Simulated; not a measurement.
**Notes on Sr2H6Ru**

```
Ru Sr H
1.0
     0.00000    3.84175    3.84175
     3.84175    0.00000    3.84175
     3.84175    3.84175    0.00000
Ru Sr H
1 2 6
Direct
  0.00000 0.00000 0.00000
  0.25000 0.25000 0.25000
  0.75000 0.75000 0.75000
  0.77700 0.22300 0.22300
  0.22300 0.77700 0.22300
  0.22300 0.77700 0.77700
  0.77700 0.22300 0.77700
  0.22300 0.22300 0.77700
  0.77700 0.77700 0.22300
```

The numbers come from plane-wave PAW DFT: PBE, no spin polarisation, 420 eV, 6×6×6 Γ-centred k points, fermi-dirac occupations (width 0.0864 eV). Nothing was relaxed.

- Charges: Bader charges in e: Sr +1.47, H -0.49, Ru -0.02. In the mean Sr gives up most and H takes most.
- Formation energy: -0.59 eV an atom against the elements' usual phases (free molecules for gases, crystals otherwise, with no correction for O₂ or N₂), so it is bound against them; other compounds may still compete. Relaxing would lower it.
- Electronic structure: The gap is 2.20 eV, indirect (the least direct gap found is 2.24 eV). A semilocal functional usually gives too small a gap.
- Contacts: Ru–H at 1.71 Å: least valence density 0.68 e/Å³ and ELF 0.35 there. Sr–H at 2.72 Å: least valence density 0.11 e/Å³ and ELF 0.07 there, a closed-shell (ionic or weak) contact. These are pseudo-fields; inside the PAW spheres they differ from the all-electron ones.
- Forces: The largest is on H5 (and as large on other atoms): 0.15 eV/Å, components (0.00, 0.15, 0.00). It makes 180° with the line to a nearest neighbour, Ru1 at 1.71 Å, pointing away from it.

Origin: a database entry at a rescaled volume.

The run behind this (9 atoms in its input) took 52 s on one thread (processor not recorded). The program was a development build.
